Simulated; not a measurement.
**Could MgCu$_{4}$Sn exist in this structure?**

Plane-wave DFT with scalar-relativistic PAW potentials. The crystal relaxes under PBE to F-43m with a = 7.084 Å, 14.81 Å³/atom. No spin polarisation.

```cif
data_structure
_symmetry_space_group_name_H-M 'P 1'
_symmetry_Int_Tables_number 1
_cell_length_a 5.0091
_cell_length_b 5.0091
_cell_length_c 5.0091
_cell_angle_alpha 60.000
_cell_angle_beta 60.000
_cell_angle_gamma 60.000
_cell_volume 88.87
loop_
_atom_site_label
_atom_site_type_symbol
_atom_site_fract_x
_atom_site_fract_y
_atom_site_fract_z
_atom_site_occupancy
Mg1 Mg 0.75000 0.75000 0.75000 1
Cu1 Cu 0.37549 0.87353 0.37549 1
Cu2 Cu 0.37549 0.37549 0.87353 1
Cu3 Cu 0.37549 0.37549 0.37549 1
Cu4 Cu 0.87353 0.37549 0.37549 1
Sn1 Sn 0.00000 0.00000 0.00000 1
```

Problem. Test it against the elements, against displacements at the zone centre and against strain.

Solution.
- Energy over the elements: -0.128 eV/atom (PBE, standard states in the same functional, gases uncorrected)
- Optical modes at Γ: all 15 real, 67 to 295 cm⁻¹ (PBE, no gap at this level, so no LO-TO term)
- Least eigenvalue of the elastic tensor: 61 GPa (PBE, smearing 0.15 eV on a cell relaxed with it; where the run has no gap this value hangs on mesh and smearing)

It passes all three tests. So it is a local minimum against everything tried and bound against the elements. Modes at other wave vectors, other structures and decomposition into other compounds weren't tested here.

Time and hardware: 6 timed runs behind this needed 5.3 s to 6.7 min of wall time each (median 81 s), on 1 to 2 threads of Arm Neoverse V2 or Intel Xeon 6975P-C (Granite Rapids), where recorded. Of these: PBE cell relaxation (6 atoms), 2.6 min on one thread; PBE phonon run, 3.9 min on 2 threads; PBE elastic-constant run (6 atoms), 6.7 min on 2 threads. Each time covers all that its run computed. Some hosts were shared with other jobs. The program was a development build.
